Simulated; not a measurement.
## BN: Li interstitial

Level of theory: DFT PBE, scalar-relativistic, plane waves, PAW. Settings: 420 eV cutoff, 3×3×2 k-mesh, shifted by half a step, Gaussian smearing of 0.01 eV, collinear spin in charge 0 alone.

Host crystal, relaxed:

```
B N
1.0
     2.51218    0.00000    0.00000
    -1.25609    2.17561    0.00000
     0.00000    0.00000    8.34316
B N
2 2
Direct
  0.33333 0.66667 0.25000
  0.66667 0.33333 0.75000
  0.33333 0.66667 0.75000
  0.66667 0.33333 0.25000
```

Supercell of 16 atoms, rows in host cell vectors: 2 2 0; 0 -2 0; 0 0 -1. Atoms relax at the host's cell, keeping the symmetry that the supercell leaves at the site. The cell is small, so energies carry finite-size errors of tenths of an eV. The host's Kohn–Sham gap is 4.40 eV. Atoms are taken from and returned to the elements' standard states. Charged cells are corrected for image charges with the computed static dielectric tensor (mean 4.4) and aligned with the host's potential at far atoms (alignment terms reach 0.15 eV). No band-filling term is added, and the Fermi level counts from the host's valence band top.

Starting moments were lost in some runs.

Defect: Li interstitial set at (0.000, 0.000, 0.000) of the host cell. Before relaxation its nearest neighbours are 6 B at 2.54 Å, 6 N at 2.54 Å.

```json
{"charge": "+1", "E_f at the valence band top (eV)": "-2.52", "over the neutral state (eV)": "-4.27", "moment (μB)": "0.00", "largest move (Å)": "0.09", "atoms near the site": "6 N at 2.46 Å, 6 B at 2.54 Å"}
{"charge": "0", "E_f at the valence band top (eV)": "1.76", "over the neutral state (eV)": "0.00", "moment (μB)": "0.78", "largest move (Å)": "0.22", "atoms near the site": "6 N at 2.38 Å, 6 B at 2.46 Å"}
```

Among the charges computed the stable one is +1 at the valence band top, changing to 0 at 4.27 eV. In charge 0 the cell has partly filled bands: a level of the defect may be part filled, the carrier may sit in the host's bands, or levels may cross between the k points, so transitions that involve it are doubtful. Other sites of the defect weren't tried. Fractional moments come from partly filled bands of the small cell.

Time and hardware: 6 of the runs behind this needed 0.81 to 14 s of wall time each (median 3.6 s), on 1 to 8 threads of Intel Xeon Platinum 8375C (Ice Lake), where recorded. Among them: PBE single point (16 atoms), 0.81 s on 4 threads; PBE relaxation (2 runs, 17 atoms), 5.6 to 14 s each on 4 threads. Launch command of the longest: `dft run input.yaml --threads 4 --pin off --max-ram 8192MiB --backend cpu --events-out ev --progress --plain --runs-dir out`. Each time covers all that its run computed. Some machines were shared, so the times are rough. The program was a development build.
